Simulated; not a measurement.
**TaSe2 under changes of volume**

One of the cells (23.449 Å³/atom); the others are scaled copies at fixed shape and fractional positions:

```xyz
3
Lattice="1.7359 1.0022 6.7393 -1.7359 1.0022 6.7393 0.0000 -2.0044 6.7393" Properties=species:S:1:pos:R:3 pbc="T T T"
Ta    0.0000    0.0000   20.2165
Se    0.0000    0.0000   11.8107
Se    0.0000    0.0000   15.1409
```

Measurements of this composition are mostly on another form, of space group No. 194.

* Program: an electronic-structure code
* Functional: PBE
* Potentials or basis: all-electron LAPW, scalar-relativistic
* Cutoff: 293 eV (chosen from the basis error)
* Basis error allowed: 0.001 eV/atom
* k mesh: 9 × 9 × 9
* Occupations: fermi-dirac, width 0.05 eV
* Spin: no spin polarisation

| volume (Å³/atom) | energy over the lowest point (meV/atom) | pressure (GPa) | largest force (eV/Å) |
| --- | --- | --- | --- |
| 22.043 | 37.80 | 8.2 | 1.081 |
| 22.512 | ? | ? | ? |
| 22.981 | 5.56 | 3.1 | 0.426 |
| 23.449 | 0.00 | 0.8 | 0.134 |
| 23.918 | 0.57 | -1.1 | 0.147 |
| 24.387 | 6.65 | -2.9 | 0.399 |
| 24.856 | 17.70 | -4.5 | 0.632 |

**Question.** What does the run at 22.512 Å³/atom give?

**Answer.** Energy over the lowest point 17.91 meV/atom; pressure 5.5 GPa; largest force 0.741 eV/Å.

Worked out: A Birch-Murnaghan fit of order 3 (a polynomial in V^(-2/3)) to the other rows has its minimum at 23.64 Å³/atom with B0 = V·E''(V) = 101 GPa and B' = 4.2 at fixed shape and positions, which overstates the stiffness. It gives 17.90 meV/atom at 22.512 Å³/atom, against the run's 17.91, and -dE/dV = 5.5 GPa, against 5.5.

Energies are extrapolated to zero smearing.

Caveats: forces of over 1 eV/Å show positions far from the minimum, so gaps and moduli don't describe the material at rest (some runs).

Cost: 7 timed runs behind this (PBE single point; inputs of 3 atoms) took 39 to 42 s of wall time each (median 40 s), on 2 threads of Intel Xeon 6975P-C (Granite Rapids). Launch command: `dft run input.yaml --threads 2 --pin off --max-ram 6144MiB --backend cpu --events-out ev --progress --plain --runs-dir out`. The hosts were shared with other jobs. The program was a development build.
